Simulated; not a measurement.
# Na2Au (I4/mcm): a single-point run

Aim: a sound single-point run of Na2Au (I4/mcm). The structure is shown as the input types it.

Computed with an electronic-structure code (DFT PBE, scalar-relativistic, plane waves, PAW, unless a step's input says otherwise).

1 further run of the same task is left out (it didn't finish). Runs told in other sessions of the task aren't counted.

## (1) The structure to begin with

It takes space group I4/mcm (No. 140, tetragonal). Conventional cell: a = 7.430 Å, b = 7.430 Å, c = 5.623 Å, α = 90.00°, β = 90.00°, γ = 90.00°. Around Na (site symmetry m2m) lie 4 Au at 3.09 Å and 2 Na at 3.25 Å. Around Au (site symmetry 422) lie 2 Au at 2.81 Å and 8 Na at 3.09 Å.

Structure file:

```xyz
6
Lattice="-3.7149 3.7149 2.8117 3.7149 -3.7149 2.8117 3.7149 3.7149 -2.8117" Properties=species:S:1:pos:R:3 pbc="T T T"
Na    4.9970    1.2821    0.0000
Na    2.4328    1.2821    2.8117
Na   -1.2821    2.4328    2.8117
Na    1.2821    2.4328    0.0000
Au    0.0000    0.0000    4.2175
Au    0.0000    0.0000    1.4058
```

## (2) Running it

Contents of input.yaml:

```yaml
crystal:
  lattice:
    - [-3.7149195258, 3.7149195258, 2.8116511546]
    - [3.7149195258, -3.7149195258, 2.8116511546]
    - [3.7149195258, 3.7149195258, -2.8116511546]
  atoms:
    - { symbol: Na, position: [0.172560823675, 0.672560823675, 0.84512164735] }
    - { symbol: Na, position: [0.672560823675, 0.827439176325, 0.5] }
    - { symbol: Na, position: [0.827439176325, 0.327439176325, 0.15487835265] }
    - { symbol: Na, position: [0.327439176325, 0.172560823675, 0.5] }
    - { symbol: Au, position: [0.75, 0.75, 0.0] }
    - { symbol: Au, position: [0.25, 0.25, 0.0] }
basis:
  ecutwfc: 420
  ecutrho_ratio: 4
kpoints:
  mp_grid: { grid: [1, 1, 1] }
hamiltonian:
  xc: pbe
scf:
  occupations: { method: gaussian, width: 0.05 }
  max_iter: 75
output:
  forces: true
  stress: true
```

Command:

```
$ dft run input.yaml --threads 4 --pin off --max-ram 7168MiB --backend cpu --events-out ev --progress --plain --runs-dir out
```

Q: Will this input give a usable result? If not, why, and what should change?

The program finished normally. Convergence says nothing about whether the input makes sense.

Look at the input: kpoints.mp_grid.grid is [1, 1, 1]. The zone is sampled at a single point, which suits only large cells or molecules.

The test: set kpoints.mp_grid.grid to [6, 6, 6].

Timing: of two timed runs behind this (inputs of 6 atoms), the shorter took 0.54 s of wall time and the longer 30 s, on 4 threads of Arm Neoverse V2. Of these: PBE single point, 30 s. The hosts were shared, and the program was a development build.
